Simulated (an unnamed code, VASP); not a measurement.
Given: the input of a run of VASP 6.6.1 on MoS2.

Contents of INCAR:

```
  PREC = Accurate
  ENCUT = 520
  EDIFF = 1E-6
  ISMEAR = -1
  SIGMA = 0.05
  LREAL = F
  LASPH = T
  NELM = 100
  ALGO = Normal
  ISIF = 2
  LWAVE = F
  LCHARG = T
  GGA = RP
  IVDW = 12
  LELF = T
  LVHAR = T
  NBANDS = 20
```

File KPOINTS:

```
Automatic mesh
0
Gamma
  9 9 4
```

POSCAR

```
MoS2
1.0
    3.2907642509      0.0000000000      0.0000000000
   -1.6453821255      2.8498854391      0.0000000000
    0.0000000000      0.0000000000      6.4362788402
Mo S
1 2
Direct
    0.0000000000      0.0000000000      0.5000000000
    0.6666666667      0.3333333333      0.7446806800
    0.3333333333      0.6666666667      0.2553193200
```

Potentials or basis: VASP PAW PBE potentials, release 64 (Mo_sv, S).

Launch:

```console
$ cat potpaw_PBE.64/Mo_sv/POTCAR potpaw_PBE.64/S/POTCAR > POTCAR
$ mpirun -np 1 vasp_std > vasp.out
```

Problem. Translate it to the unnamed code. Potentials there: unnamed-code PAW.

Solution. As run (the cutoff follows the program's own potentials):

Contents of input.yaml:

```yaml
crystal:
  lattice:
    - [3.2907642509, 0.0, 0.0]
    - [-1.6453821255, 2.8498854391, 0.0]
    - [0.0, 0.0, 6.4362788402]
  atoms:
    - { symbol: Mo, position: [0.0, 0.0, 0.5] }
    - { symbol: S, position: [0.6666666667, 0.3333333333, 0.74468068] }
    - { symbol: S, position: [0.3333333333, 0.6666666667, 0.25531932] }
hamiltonian:
  xc: rpbe
  pseudopotentials: { kind: paw }
  dispersion: d3bj
kpoints:
  mp_grid: { grid: [9, 9, 4] }
scf:
  occupations: { method: fermi_dirac, width: 0.05 }
output:
  forces: true
  stress: true
  eigenvalues: true
```

Potentials or basis: unnamed-code PAW.

Run with:

```sh
$ dft run input.yaml --threads 2 --pin off --max-ram 5120MiB --backend cpu --events-out ev --progress --plain --runs-dir out
```

Both were run:

|  | VASP | unnamed code | unnamed code less VASP |
| --- | --- | --- | --- |
| gap on the k mesh at the Fermi level (eV) | none | none | - |
| pressure (GPa) | -19.1 | -19.0 | +0.15 |
| largest component of the traceless stress (GPa) | 5.85 | 5.85 | -0.001 |
| rms of the force components (eV/Å) | 0.529 | 0.523 | -0.0067 |
| dispersion energy (meV/atom) | -1713.9 | -1714.0 | -0.08 |

Atom by atom the forces differ by 0.007 eV/Å (rms over components). A gap of «none» marks a metal or a gap that the smearing closes.

Caveats: so large a pressure means that the cell lies far from this level's equilibrium, or that cutoff or potentials fall short (VASP); the potentials were made for another functional, which shifts forces and pressure (VASP); the PAW data sets come from PBE, with cores solved anew for the run's functional, which leaves a small shift of forces and pressure (unnamed code); forces of over 1 eV/Å show positions far from the minimum, so gaps and moduli don't describe the material at rest (unnamed code).

How long it took:

- unnamed code: 2.2 s of wall time on 2 threads of an Arm Neoverse N1, started by `dft run input.yaml --threads 2 --pin off --max-ram 5120MiB --backend cpu --events-out ev --progress --plain --runs-dir out`.

Each run was timed once on a host shared with other jobs, which can slow it. A time includes anything else that the run computed. The unnamed code was a development build. These times show the scale of the cost.
